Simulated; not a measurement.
**Na3SbO3 — 17O NMR of the central transition**

Cell: a computed structure from the Materials Project (it need not be an observed phase), atoms as given.

```cif
data_Na3SbO3
_symmetry_space_group_name_H-M 'I-43m'
_symmetry_Int_Tables_number 217
_cell_length_a 9.4418
_cell_length_b 9.4418
_cell_length_c 9.4418
_cell_angle_alpha 90.000
_cell_angle_beta 90.000
_cell_angle_gamma 90.000
loop_
_atom_site_label
_atom_site_type_symbol
_atom_site_symmetry_multiplicity
_atom_site_Wyckoff_symbol
_atom_site_fract_x
_atom_site_fract_y
_atom_site_fract_z
Na Na 24 g 0.8784 0.6012 0.1216
Sb Sb 8 c 0.3551 0.3551 0.3551
O O 24 g 0.6482 0.1301 0.1301
```

One atom of each set is listed; the run and its k-mesh use a cell of 28 atoms with edges of 8.18, 8.18, 8.18 Å.

Method: Kohn–Sham DFT, r2SCAN, plane waves and PAW, scalar-relativistic, 500 eV cutoff, Γ-centred 3×3×3 k-points, Fermi–Dirac smearing 0.02 eV.

17O has I = 5/2 and Q = -25.58 mb (Pyykkö 2018); at 18.8 T its Larmor frequency is ν₀ = 108.6 MHz. Only the quadrupole interaction is simulated: positions count from each site's isotropic chemical shift, and J coupling is left out, as are shift anisotropy and dipolar coupling, which fast spinning averages.

Simulated pattern of one O site (fast magic-angle spinning, Gaussian broadening 0.1 kHz):

```csv
offset (kHz),height
-3.092,0
-2.969,3
-2.845,5
-2.721,5
-2.597,6
-2.474,6
-2.350,6
-2.226,6
-2.102,7
-1.979,13
-1.855,72
-1.731,62
-1.607,46
-1.484,41
-1.360,38
-1.236,38
-1.112,38
-0.989,40
-0.865,43
-0.741,49
-0.617,63
-0.494,100
-0.370,40
-0.246,0
```

Q: Which |C_Q| and η does the pattern imply?

A: The pattern spans 2.60 kHz before broadening and its centre of gravity is at -1.19 kHz, which fixes P_Q; the places of the horns and steps fix η. That gives P_Q = 4.65 MHz, |C_Q| = 4.65 MHz and η = 0.04. The sign of C_Q can't be read from the pattern.

At O V_zz points along its shortest bond, to Sb (within 2°).

Without spin–orbit coupling (the program notes it for Sb) the gradients can shift by some per cent, and by up to a factor of two, as the program warns.

The run behind this (28 atoms in its input) took 33 s on one thread of Intel Xeon 6975P-C (Granite Rapids). Command: `dft run input.yaml --threads 1 --pin off --max-ram 2560MiB --backend cpu --events-out ev --progress --plain --runs-dir out`. The host was shared with other jobs. The program was a development build.
